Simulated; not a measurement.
Runs of the program on In2Au. Symmetry: Fm-3m, No. 225, cubic system. The conventional cell has a = 6.502 Å, b = 6.502 Å, c = 6.502 Å, α = 90.00°, β = 90.00°, γ = 90.00°. Au (site symmetry m-3m) has 8 In at 2.82 Å as nearest neighbours. In (site symmetry -43m) has 4 Au at 2.82 Å as nearest neighbours.

```csv
task,level,potentials or basis,k mesh,cutoff (eV),basis error allowed,pressure (GPa),V0 of scaled cells (Å³/atom),B0 (GPa)
band structure,PBEsol,"all-electron LAPW, inner shells corrected to Dirac's equation",7 × 7 × 7,240,0.002 eV/atom,1.5,-,-
band structure,PBEsol,"all-electron LAPW, scalar-relativistic",5 × 5 × 5,240,0.002 eV/atom,1.4,-,-
equation of state,r2SCAN,"all-electron LAPW, scalar-relativistic",7 × 7 × 7,-,0.002 eV/atom,-,(a),62
band structure,r2SCAN,"all-electron LAPW, scalar-relativistic",7 × 7 × 7,240,0.002 eV/atom,2.5,-,-
equation of state,PBEsol,"all-electron LAPW, scalar-relativistic",7 × 7 × 7,-,0.001 eV/atom,-,23.44,(b)
```

Alike in all rows: no spin polarisation; cell as given; smearing fermi-dirac 0.05 eV.

**Question.** Estimate the missing entries.

**Answer.** (a) 23.75; (b) 61.

Caveats: the k mesh is thin for a metal, which can move the energy by tens of meV per atom (some runs).

Not every run made on this cell is shown here.

Wall times with 3 atoms in the input: PBEsol band structure (2 runs), 11 to 20 s each; r2SCAN band structure, 23 s; r2SCAN equation of state, 66 s; PBEsol equation of state, 74 s. They ran on 2 threads of various Arm Neoverse and Intel Xeon processors. This isn't a like-for-like benchmark. The hosts were shared, so the times are rough. The program was a development build.
